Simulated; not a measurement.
The system is TlBiSe2.

```xyz
4
Lattice="2.1412 1.2362 7.5850 -2.1412 1.2362 7.5850 0.0000 -2.4724 7.5850" Properties=species:S:1:pos:R:3 pbc="T T T"
Bi    0.0000    0.0000    0.0000
Tl    0.0000    0.0000   11.3775
Se    0.0000    0.0000    5.9435
Se    0.0000    0.0000   16.8114
```

The cell comes from a database or a generator and needn't be the stable form of this composition.

Program: an electronic-structure code. Alike in all runs: task band structure; potentials or basis built-in PAW; cell as given; k mesh 7 × 7 × 7; smearing fermi-dirac 0.05 eV.

Question: Order these runs on this cell by their pressure, lowest first.
A. level SVWN5; spin off; cutoff (eV) 420
B. level r2SCAN; spin SOC, no magnetisation; cutoff (eV) 500
C. level BLYP; spin off; cutoff (eV) 420

Answer: A (-3.1 GPa), B (0.0 GPa), C (4.2 GPa).

Caveats: the PAW data sets come from PBE, with cores solved anew for the run's functional, which leaves a small shift of forces and pressure.

Runs at the PBE level aren't shown here.

Wall time of the runs with 4 atoms in the input: BLYP band structure, 9.7 s; SVWN5 band structure, 13 s; r2SCAN band structure with spin-orbit coupling, 2.5 min. They ran on 2 threads of AMD EPYC 7B13 (Zen 3). This isn't a like-for-like benchmark. The hosts were shared, so the times are rough. The program was a development build.
